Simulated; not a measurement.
Deforming CuI

```yaml
crystal:
  lattice:
    - [0.00000, 3.03150, 3.03150]
    - [3.03150, 0.00000, 3.03150]
    - [3.03150, 3.03150, 0.00000]
  atoms:
    - { symbol: Cu, position: [0.75000, 0.75000, 0.75000] }
    - { symbol: I, position: [0.00000, 0.00000, 0.00000] }
```

Atoms are numbered in the order listed.

The cell is COD entry 9004456, as deposited and not checked against the literature; nothing was relaxed. It differs from other determinations.

No spin–orbit coupling, which matters for the heavy atoms here.

Method: DFT, PBE, all-electron PAW with datasets made for the crystal, scalar-relativistic.

Numerical set-up: a Γ-centred 9×9×9 k mesh, Fermi–Dirac smearing of 0.03 eV, cutoff 220 eV (chosen by the program for this cell), no spin polarisation.

The unchanged cell is at 0.32 GPa.

x, y and z are the Cartesian axes of the cell as listed; fractional coordinates follow a strain, and an engineering shear is twice the off-diagonal strain component.

Vzz stands for the principal value of largest size of the field-gradient tensor, whatever its axis.

No spin–orbit coupling: at heavy atoms the gradients can be off by tens of per cent for that reason.

(1) One change gave: energy change under 1 meV/atom; stress change (xx, yy, zz, yz, xz, xy) 0.02, 0.02, 0.01, 0.00, 0.00, -0.51 GPa, compression positive; change of the force on I2 (0.000, 0.000, -0.049) eV/Å; Vzz in 10²¹ V/m²: Cu1 0 → -0.23 (η = 0.98), I2 0 → -0.50 (η = 0.90); gap on the k mesh 1.12 → 1.10 eV. Which change was it?
A. xy engineering shear strain of +1.5 %
B. atom 1 (Cu) moved by (0.0693, 0.0693, 0.0693) Å
C. z strained by -2 % at fixed volume

## Answers

(1) A. For z strained by -2 % at fixed volume: energy change under 1 meV/atom; stress change (xx, yy, zz, yz, xz, xy) -0.18, -0.18, 0.33, 0.00, 0.00, 0.00 GPa, compression positive; Vzz in 10²¹ V/m²: Cu1 0 → 0.27 (η = 0.00), I2 0 → -2.04 (η = 0.00); gap on the k mesh 1.12 → 1.09 eV. For atom 1 (Cu) moved by (0.0693, 0.0693, 0.0693) Å: energy change +11 meV/atom; stress change (xx, yy, zz, yz, xz, xy) 0.32, 0.32, 0.32, 0.90, 0.90, 0.90 GPa, compression positive; change of the force on Cu1 (-0.239, -0.239, -0.239) eV/Å; Vzz in 10²¹ V/m²: Cu1 0 → -1.15 (η = 0.00), I2 0 → 4.44 (η = 0.00); gap on the k mesh 1.12 → 1.14 eV.

Timing: 4 timed runs behind this (inputs of 2 atoms) needed 18 to 29 s of wall time each, on one thread of Arm Neoverse V1 or Arm Neoverse V2. Launch command: `dft run input.yaml --threads 1 --pin off --max-ram 2048MiB --backend cpu --events-out ev --progress --plain --runs-dir out`. The hosts were shared with other jobs. The program was a development build.
